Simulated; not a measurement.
## Cd5HgS6 and its competing phases

These are results of an electronic-structure code, DFT PBE, scalar-relativistic, plane waves, PAW, not measurements. All cells share a 420 eV cutoff and Γ-centred k meshes spaced at most about 0.3 Å⁻¹ (2π included). No spin polarisation.

Energies over the elements count from the elements' standard structures at the same level, with no fitted energy shifts. The references include crystalline Hg.

All energies are static (0 K, no zero-point motion). No dispersion correction is applied, so the spacing and binding between layers, chains or molecules are poorly described (HgS P3_221). These runs have no spin–orbit coupling, which can matter for Hg. The reference form of S is held partly by dispersion forces, which this level lacks.

The competitors are the elements and 10 reference phases of this chemical system (from databases or known types, among them Cd2Hg, Cd2S, Cd3Hg, CdHg, CdHg2, CdHg3, CdS, CdS2), relaxed at the same level; some compounds that the Crystallography Open Database lists (CdHgS4) aren't among them, so the margin is a lower bound.


```xyz
12
Lattice="7.1334 0.0000 0.0000 0.0000 4.0828 0.0000 -0.4786 0.0000 9.5970" Properties=species:S:1:pos:R:3 pbc="T T T"
Cd   -0.2393    1.6567    4.7985
Cd    1.9474    1.1851    1.5709
Cd    5.5104    3.2337    1.6138
Cd    1.1444    3.2337    7.9833
Cd    4.7074    1.1851    8.0261
Hg    3.3274    3.2802    4.7985
S     0.0000    2.0803    0.0000
S     3.5667    4.0637    0.0000
S     1.5256    1.1665    6.4629
S     5.1243    3.1640    6.4139
S     1.5305    3.1640    3.1832
S     5.1292    1.1665    3.1342
```

The lowest competing mixture at this composition:

```
phase       space group             source  share of atoms  ΔE_f (eV/atom)
  CdS  P6_3mc (No. 186)                COD          0.8333          -0.660
  HgS  P3_221 (No. 154)  Materials Project          0.1667          -0.161
```

Question: What are the hull's energy here, the candidate's formation energy and its margin?

Answer: The hull lies at -0.577 eV/atom, the weighted sum of the last column. The candidate has -0.471 eV/atom, which is at least 106 meV/atom above it. The candidate matches no cell in the subsets of the Crystallography Open Database and the Materials Project at hand. Whether it is a true minimum wasn't tested by phonons.
